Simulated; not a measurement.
The system is V.

```xyz
1
Lattice="-0.0756 2.0481 1.8549 1.9021 0.0263 1.7529 1.8824 1.9264 0.0461" Properties=species:S:1:pos:R:3 pbc="T T T"
V     0.0000    0.0000    0.0000
```

This isn't the form of V at room conditions, which is bcc.

The cell isn't the ideal one: cell sheared at random, sigma 0.06, atoms nudged by 0.01 Å.

Program: an electronic-structure code. Alike in all runs: task single point; level PBE; potentials or basis built-in PAW; cell sheared at random, sigma 0.06, atoms nudged by 0.01 Å; k mesh 10 × 10 × 10; cutoff (eV) 420; smearing fermi-dirac 0.05 eV.

Question: Order these runs on this cell by their pressure, lowest first.
A. spin collinear, ferromagnetic start; fixed moment (μB) 4.0
B. spin collinear, ferromagnetic start; fixed moment (μB) 1.5
C. spin collinear, ferromagnetic start; fixed moment (μB) 1.0
D. spin collinear, ferromagnetic start; fixed moment (μB) 2.0
E. spin collinear, program default start; fixed moment (μB) 0.0

Answer: E (3.2 GPa), C (7.7 GPa), B (12.7 GPa), D (20.4 GPa), A (70.0 GPa).

Caveats: the total moment is fixed, so each spin has its own Fermi level; the thresholds are loose for stress; the pressure on the cell as given is tens of GPa (some runs).

Time and hardware: 5 timed runs behind this (PBE single point) needed 3.2 to 10 s of wall time each (median 7.3 s), on 2 threads of Arm Neoverse V1. Launch command: `dft run input.yaml --threads 2 --pin off --max-ram 5632MiB --backend cpu --events-out ev --progress --plain --runs-dir out`. The hosts were shared, so the times are rough. The program was a development build.
